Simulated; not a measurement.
# TiS2 under changes of volume

One of the cells (19.139 Å³/atom); the others are scaled copies at fixed shape and fractional positions:

```xyz
3
Lattice="3.4120 0.0000 0.0000 -1.7060 2.9549 0.0000 0.0000 0.0000 5.6950" Properties=species:S:1:pos:R:3 pbc="T T T"
Ti    0.0000    0.0000    0.0000
S     1.7060    0.9850    4.2713
S     0.0000    1.9699    1.4238
```

| Quantity | Value |
| --- | --- |
| Program | unnamed code |
| Functional | PBE |
| Potentials or basis | built-in PAW |
| Cutoff | 420 eV (not typed: the program's choice for these potentials) |
| k mesh | 9 × 9 × 5 |
| Occupations | fermi-dirac, width 0.05 eV |
| Spin | no spin polarisation |

```tsv
volume (Å³/atom)	energy over the lowest point (meV/atom)	pressure (GPa)	largest force (eV/Å)
17.991	?	?	?
18.374	11.84	4.7	0.340
18.756	3.36	2.4	0.095
19.139	0.00	0.4	0.133
19.522	1.28	-1.5	0.345
19.905	6.77	-3.1	0.541
20.287	16.06	-4.7	0.723
```

What does the run at 17.991 Å³/atom give?

Energy over the lowest point 25.99 meV/atom; pressure 7.2 GPa; largest force 0.605 eV/Å.

Worked out: A Birch-Murnaghan fit of order 3 (a polynomial in V^(-2/3)) to the other rows has its minimum at 19.22 Å³/atom with B0 = V·E''(V) = 96 GPa and B' = 4.0 at fixed shape and positions, which overstates the stiffness. It gives 26.00 meV/atom at 17.991 Å³/atom, against the run's 25.99, and -dE/dV = 7.2 GPa, against 7.2.

Energies are extrapolated to zero smearing.

Caveats: this functional lacks dispersion, which binds the layers, so the pressure and a relaxed spacing across them are unreliable (some runs).

Run times: 7 timed runs behind this (PBE single point; inputs of 3 atoms) took 1.4 to 2.3 s of wall time each (median 1.7 s), on one thread of Intel Xeon at 2.3 GHz. Launch command: `dft run input.yaml --threads 1 --pin off --max-ram 3584MiB --backend cpu --events-out ev --progress --plain --runs-dir out`. The hosts were shared, and the program was a development build.
